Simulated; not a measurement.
CdIn2Te4 (I-4) from a database of computed structures, relaxed with r2SCAN. It is tetragonal, I-4 (No. 82); a = 6.358 Å, c = 12.578 Å in the conventional setting, 36.31 Å³ an atom. Around Cd lie 4 Te at 2.85 Å; around In lie 4 Te at 2.81 Å; around In lie 4 Te at 2.82 Å; around Te lie 2 In at 2.81–2.82 Å and 1 Cd at 2.85 Å.

```cif
data_structure
_symmetry_space_group_name_H-M 'I-4'
_symmetry_Int_Tables_number 82
_cell_length_a 6.3575
_cell_length_b 6.3575
_cell_length_c 12.5782
_cell_angle_alpha 90.000
_cell_angle_beta 90.000
_cell_angle_gamma 90.000
_cell_volume 508.39
loop_
_atom_site_label
_atom_site_type_symbol
_atom_site_symmetry_multiplicity
_atom_site_Wyckoff_symbol
_atom_site_fract_x
_atom_site_fract_y
_atom_site_fract_z
_atom_site_occupancy
Cd1 Cd 2 a 0.00000 0.00000 0.00000 1
In1 In 2 b 0.50000 0.50000 0.00000 1
In2 In 2 d 0.50000 0.00000 0.25000 1
Te1 Te 8 g 0.76810 0.27296 0.13617 1
```

5 runs of a plane-wave code on this cell differ in the functional (and in the settings that go with it). Levels are in eV from each run's valence top; v1 is the last filled band, c1 the first empty one.

Run A, mean stress +1.1 GPa (compression positive):

| point | v4 | v3 | v2 | v1 | c1 | c2 |
| --- | --- | --- | --- | --- | --- | --- |
| Γ | -1.70 | -0.10 | 0.00 | 0.00 | 0.94 | 1.85 |
| X | -0.84 | -0.62 | -0.52 | -0.48 | 1.33 | 1.45 |
| P | -0.88 | -0.82 | -0.62 | -0.57 | 1.67 | 1.88 |

Run B, mean stress -0.1 GPa (compression positive):

| point | v4 | v3 | v2 | v1 | c1 | c2 |
| --- | --- | --- | --- | --- | --- | --- |
| Γ | -1.86 | -0.10 | 0.00 | 0.00 | 1.66 | 2.55 |
| X | -0.91 | -0.67 | -0.58 | -0.51 | 2.04 | 2.15 |
| P | -0.96 | -0.89 | -0.66 | -0.62 | 2.36 | 2.59 |

Run C, mean stress 0.0 GPa (compression positive):

| point | v4 | v3 | v2 | v1 | c1 | c2 |
| --- | --- | --- | --- | --- | --- | --- |
| Γ | -1.75 | -0.09 | 0.00 | 0.00 | 1.35 | 2.14 |
| X | -0.87 | -0.63 | -0.53 | -0.46 | 1.68 | 1.78 |
| P | -0.90 | -0.85 | -0.62 | -0.57 | 1.98 | 2.20 |

Run D, mean stress -2.3 GPa (compression positive):

| point | v4 | v3 | v2 | v1 | c1 | c2 |
| --- | --- | --- | --- | --- | --- | --- |
| Γ | -1.73 | -0.11 | 0.00 | 0.00 | 0.74 | 1.74 |
| X | -0.85 | -0.63 | -0.53 | -0.50 | 1.19 | 1.31 |
| P | -0.90 | -0.83 | -0.63 | -0.58 | 1.55 | 1.75 |

Run E, mean stress -0.3 GPa (compression positive):

| point | v4 | v3 | v2 | v1 | c1 | c2 |
| --- | --- | --- | --- | --- | --- | --- |
| Γ | -1.91 | -0.11 | 0.00 | 0.00 | 2.25 | 3.20 |
| X | -0.94 | -0.69 | -0.60 | -0.53 | 2.66 | 2.78 |
| P | -0.99 | -0.92 | -0.69 | -0.64 | 3.00 | 3.23 |

Question: Match the runs to LDA, PBE, r2SCAN, HSE06, PBE0.

Answer: A is PBE, B is HSE06, C is r2SCAN, D is LDA, E is PBE0. In order of the gap: LDA 0.74, PBE 0.94, r2SCAN 1.35, HSE06 1.66, PBE0 2.25 eV.

Spin-unpolarised throughout; all numbers are computed.

Spin-orbit coupling is left out, which matters wherever the heavy atoms make up the band edges.

The stress of a hybrid is loosely converged in these runs.

Wall-clock times with 7 atoms in the input: LDA single point, 33 s on 2 threads; PBE band structure, 63 s on 2 threads; r2SCAN single point, 75 s on 2 threads; PBE relaxation, 2 min on 2 threads; PBE0 single point, 3.7 min on one NVIDIA H100 GPU, with 2 threads; r2SCAN relaxation, 4.4 min on 2 threads; HSE06 single point, 4.5 min on one NVIDIA H100 GPU, with 2 threads. They ran on 2 threads of AMD EPYC 7R13 (Zen 3), plus one NVIDIA H100 GPU for 2 of the runs. The times give a sense of scale, and aren't a controlled comparison. The hosts were shared, so the times are rough. The program was a development build.
